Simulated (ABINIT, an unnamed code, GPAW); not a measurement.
## One calculation of B2W, 3 ways

```
W B
1.0
     3.02000    0.00000    0.00000
    -1.51000    2.61540    0.00000
     0.00000    0.00000    3.05000
W B
1 2
Direct
  0.00077 0.00275 0.99415
  0.65802 0.32904 0.50565
  0.33901 0.68483 0.49488
```

Atoms were shifted at random by some hundredths of an Å from the given cell, which wasn't relaxed again for these runs.

Alike in all runs: task single point; functional PBEsol; k mesh 10 × 10 × 9; occupations fermi-dirac, width 0.05 eV; no spin polarisation; no spin-orbit coupling. Pressure is positive in compression and, in plane waves, holds the error of the finite cutoff.

| program and potentials | plane-wave cutoff (eV) | notes | pressure (GPa) | largest force (eV/Å) | energy over the undisturbed cell (meV/atom) |
| --- | --- | --- | --- | --- | --- |
| GPAW, PAW data sets generated for this functional | 800 | - | 29.98 | 1.055 | 12.76 |
| unnamed code, all-electron LAPW, scalar-relativistic | - | - | 30.19 | 1.050 | - |
| ABINIT, PseudoDojo NC SR PBEsol v0.4.1 standard | 1034 | - | 31.08 | 1.065 | 12.86 |

Force on atom 2 (B), eV/Å:

| program and potentials | x | y | z |
| --- | --- | --- | --- |
| GPAW, PAW data sets generated for this functional | 0.176 | 0.954 | -0.415 |
| unnamed code, all-electron LAPW, scalar-relativistic | 0.174 | 0.950 | -0.411 |
| ABINIT, PseudoDojo NC SR PBEsol v0.4.1 standard | 0.177 | 0.966 | -0.413 |

The pressure spans 29.98 (GPAW, PAW data sets generated for this functional) to 31.08 GPa (ABINIT, PseudoDojo NC SR PBEsol v0.4.1 standard), with all-electron results at 30.19. The cell lies far from this level's equilibrium.

Differences between rows come from potentials, basis sets and numerical settings, since the functional is the same but for its coding. Runs on potential files found faulty are left out.

Wall times with 3 atoms in the input: PBEsol single point in the unnamed code, 2 min on 2 threads of Arm Neoverse V1. Time covers all that its run computed. The hosts were shared, so the times are rough. The unnamed code was a development build.
